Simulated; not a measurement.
**ZnCdSe2 under changes of volume**

One of the cells (26.731 Å³/atom); the others are scaled copies at fixed shape and fractional positions:

```
Cd Se Zn
1.0
     2.11248    1.21964    6.91684
    -2.11248    1.21964    6.91684
     0.00000   -2.43928    6.91684
Cd Se Zn
1 2 1
Direct
  0.99917 0.99917 0.99917
  0.38098 0.38098 0.38098
  0.86965 0.86965 0.86965
  0.50020 0.50020 0.50020
```

The cell comes from a database or a generator and needn't be the stable form of this composition.

```yaml
Program: an electronic-structure code
Functional: PBE
Potentials_or_basis: built-in PAW
Cutoff: "420 eV (not typed: the program's choice for these potentials)"
k_mesh: 7 × 7 × 7
Occupations: fermi-dirac, width 0.05 eV
Spin: no spin polarisation
```

```csv
volume (Å³/atom),energy over the lowest point (meV/atom),pressure (GPa),gap on the mesh (eV),largest force (eV/Å)
25.128,13.82,3.2,0.79,0.172
25.662,5.27,1.9,0.74,0.140
26.197,0.81,0.8,0.68,0.110
26.731,0.00,-0.3,0.62,0.083
27.266,2.45,-1.2,0.57,0.058
27.801,7.82,-2.0,0.52,0.061
28.335,?,?,?,?
```

Q: What does the run at 28.335 Å³/atom give?

A: Energy over the lowest point 15.79 meV/atom; pressure -2.7 GPa; gap on the mesh 0.47 eV; largest force 0.071 eV/Å.

Worked out: A Birch-Murnaghan fit of order 3 (a polynomial in V^(-2/3)) to the other rows has its minimum at 26.59 Å³/atom with B0 = V·E''(V) = 50 GPa and B' = 4.7 at fixed shape and positions, which overstates the stiffness. It gives 15.77 meV/atom at 28.335 Å³/atom, against the run's 15.79, and -dE/dV = -2.7 GPa, against -2.7. A straight line through the other rows of the gap, of slope -2.71 eV per unit of ln V (its deformation potential), extrapolates to 0.47 eV, against the run's 0.47.

Energies are extrapolated to zero smearing.

Caveats: odd divisions of the mesh miss points on the zone boundary, where band edges often lie, so the gap on the mesh can be too wide.

A mesh can miss the band edges. Spin-orbit coupling on Cd, Se is left out.

Time and hardware: 7 timed runs behind this (PBE single point; inputs of 4 atoms) took 6.1 to 9.5 s of wall time each (median 7.4 s), on 2 threads of Arm Neoverse V2. Launch command: `dft run input.yaml --threads 2 --pin off --max-ram 5120MiB --backend cpu --events-out ev --progress --plain --runs-dir out`. The hosts were shared, and the program was a development build.
